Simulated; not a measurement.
A 4-atom cell of AlGaN₂ (P3m1) from a materials database was relaxed with 5 functionals in a PAW code, cell and atoms free, the symmetry of the start kept (meshes: PBE 12×12×4, r2SCAN 12×12×4, PBEsol 12×12×4, LDA 12×12×4, HSE06 6×6×4). The values are computed, spin-unpolarised, and not measurements.

The PBEsol result:
```
Al Ga N
1.0
     3.14675    0.00000    0.00000
    -1.57337    2.72516    0.00000
     0.00000    0.00000    5.09628
Al Ga N
1 1 2
Direct
  0.00000 0.00000 0.99954
  0.66667 0.33333 0.49722
  0.66667 0.33333 0.11254
  0.00000 0.00000 0.62709
```

It is trigonal, P3m1 (No. 156); a = 3.147 Å, c = 5.096 Å in the conventional setting, 10.93 Å³ an atom. Around Al lie 4 N at 1.90–1.91 Å; around Ga lie 4 N at 1.93–1.96 Å; around N lie 3 Al at 1.91 Å and 1 Ga at 1.96 Å; around N lie 1 Al at 1.90 Å and 3 Ga at 1.93 Å.

Task: What lattice does PBE give?

Result: a = 3.172 Å, c = 5.143 Å; the volume differs by +2.6 % from PBEsol's. Al has 4 N at 1.91–1.92 Å; Ga has 4 N at 1.95–1.98 Å; N has 3 Al at 1.92 Å and 1 Ga at 1.98 Å (further sites aren't listed).

Task: How does the cell change with r2SCAN?

Result: a = 3.143 Å, c = 5.093 Å; the volume differs by -0.3 % from PBEsol's. Al has 4 N at 1.89–1.90 Å; Ga has 4 N at 1.93–1.96 Å; N has 3 Al at 1.90 Å and 1 Ga at 1.96 Å (further sites aren't listed).

Task: Held at the r2SCAN cell, what mean stress do LDA and PBE find, and does its sign point to their own minimum?

Result: Yes. LDA -4.63 GPa, and its relaxed volume is -2.3 % from r2SCAN's; PBE +5.45 GPa, and its relaxed volume is +2.8 % from r2SCAN's. Compression counts positive, so a positive stress asks for a larger cell.

Wall times with 4 atoms in the input: LDA single point, 5 s; PBE band structure, 5.5 s; PBE relaxation, 15 s; PBEsol relaxation, 15 s; LDA relaxation, 17 s; r2SCAN relaxation, 23 s; HSE06 relaxation, 86 s. They ran on 2 threads of Arm Neoverse V2. Launch command: `dft run input.yaml --threads 2 --pin off --max-ram 2211MiB --backend cpu --events-out ev --progress --plain --runs-dir out`. Each time covers all that its run computed. The hosts were shared, and the program was a development build.
